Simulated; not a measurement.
Wanted: the native input for a run.

* Task: density of states
* Functional: PBEsol
* Potentials or basis: all-electron LAPW, scalar-relativistic
* Cutoff: 644 eV (chosen from the basis error)
* Basis error allowed: 0.002 eV/atom
* k mesh: 11 × 11 × 11
* Occupations: fermi-dirac, width 0.05 eV
* Spin: collinear spin, ferromagnetic start
* Starting moments: [2.0, 0.0, 0.0] μB
* Hubbard terms: Co d U = 8 eV

The system is CoCN.

```
Co N C
1.0
     1.40199    0.80944    3.60704
    -1.40199    0.80944    3.60704
     0.00000   -1.61888    3.60704
Co N C
1 1 1
Direct
  0.00250 0.00250 0.00250
  0.56183 0.56183 0.56183
  0.44488 0.44488 0.44488
```

The cell comes from a database or a generator and needn't be the stable form of this composition.

One way to write it, as run:

input.yaml

```yaml
crystal:
  lattice:
    - [1.40198823, 0.809438282, 3.6070378002]
    - [-1.40198823, 0.809438282, 3.6070378002]
    - [0.0, -1.618876564, 3.6070378002]
  atoms:
    - { symbol: Co, position: [0.002505, 0.002505, 0.002505], spin: 2.0 }
    - { symbol: "N", position: [0.561834, 0.561834, 0.561834] }
    - { symbol: C, position: [0.44487767, 0.44487767, 0.44487767] }
kpoints:
  mp_grid: { grid: [11, 11, 11] }
scf:
  occupations: { method: fermi_dirac, width: 0.05 }
hamiltonian:
  xc: pbesol
  pseudopotentials: { kind: all_electron, lapw: { basis_error: 0.002 } }
  hubbard:
    sites: [{ species: Co, l: d, u_eff: 8 }]
    double_counting: fll
    projectors: ortho-atomic
magnetization:
  spin_polarized: true
output:
  forces: true
  stress: true
  eigenvalues: true
  dos: { projected: false, de: 0.1, e_range: [-20, 10] }
  hubbard: {}
```

Potentials or basis: all-electron LAPW, scalar-relativistic.

Launch:

```sh
$ dft run input.yaml --threads 4 --pin off --max-ram 12288MiB --backend cpu --events-out ev --progress --plain --runs-dir out
```

Results of the run:

```yaml
Pressure: 25.6 GPa
Largest_force: 6.870 eV/Å
Band_gap_on_the_k_mesh: 0.15 eV, indirect (least direct gap 0.23 eV)
Net_moment: 2.00 μB per cell
Absolute_moment: 2.02 μB per cell
Site_moments: Co +1.60; N +0.07; C +0.03 μB
```

Caveat: the magnetic state may not be the lowest; U is the effective U less J, on atomic orbitals that reach past the spheres; an odd mesh through Γ misses points on the zone boundary, where band edges often lie; a cell with one magnetic atom can't hold antiferromagnetic order, which such compounds often take; forces of over 1 eV/Å show positions far from the minimum, so gaps and moduli don't describe the material at rest.

It took 4.6 min on 4 threads of Arm Neoverse V2, with other jobs on the host, peak memory 3.5 GiB.
